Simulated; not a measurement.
A crystal relaxed with r2SCAN has space group C2/m (No. 12) and a = 13.062 Å, b = 3.857 Å, c = 6.722 Å, β = 107.7°.

```csv
atom,site,x,y,z
Xx,4i,0.1023,0.5000,0.2078
Xx,4i,0.3115,0.0000,0.1951
N,4i,0.2586,0.5000,0.1476
N,4i,0.4457,0.0000,0.1370
O,4i,0.1403,0.5000,0.5065
O,4i,0.3649,0.5000,0.7892
```

With r2SCAN the valence top lies at Γ–C (0.61 of the way from Γ) and the conduction bottom at k = (0.135, 0.135, 0.198), 2.64 eV higher; the smallest vertical gap, at Y₂, is 2.88 eV. The lowest empty level at Y₂ lies only 37 meV higher, so the place of the conduction bottom isn't settled. HSE06 gives an indirect gap of 3.40 eV, from Γ–C (0.61 of the way from Γ) to k = (0.135, 0.135, 0.198); the least direct gap is 3.66 eV at Y₂. Meshes: r2SCAN 8×8×4, HSE06 4×4×2. r2SCAN's ε∞ is 7.4, 6.5 and 6.2 along x, y and z.

Task: Which element is Xx?
A. Nb
B. Ta
C. Sb
D. V

Result: B. Xx is Ta: TaNO (C2/m) from a database of computed structures. Ta has 3 O at 1.92–1.97 Å and 3 N at 1.95–2.21 Å; Ta has 4 N at 1.91–2.21 Å and 2 O at 1.91–2.34 Å; N has 4 Ta at 2.04–2.21 Å; N has 3 Ta at 1.91–2.21 Å; O has 2 Ta at 1.91–1.92 Å; O has 3 Ta at 1.97–2.34 Å.

The values are computed, spin-unpolarised, and not measurements.

No spin-orbit coupling is included; it can move band edges with weight on the heavy atoms by tenths of an eV.

Where an edge lies off the special points, it is a point of the mesh or the k point where a search put PBE's edge or least direct gap, reused for the other functionals, whose own edges may lie a little apart.

Coordinates of k points refer to the reciprocal vectors of the primitive cell of the runs.

The meshes of the hybrids are coarse, so their gaps aren't converged to the digits shown.

For a response run the program warns that the ground state's bands aren't all converged, so ε∞ carries an extra error.

Time and hardware: 7 timed runs behind this (inputs of 12 atoms) took 16 s to 2.4 min of wall time each (median 31 s), on one NVIDIA H100 GPU, with 2 threads of AMD EPYC 7R13 (Zen 3). Among them: PBE relaxation, 16 s; r2SCAN single point, 17 s; PBE band structure, 18 s; r2SCAN relaxation, 31 s; HSE06 single point, 69 s. The times give a sense of scale, and aren't a controlled comparison. The hosts were shared with other jobs. The program was a development build.
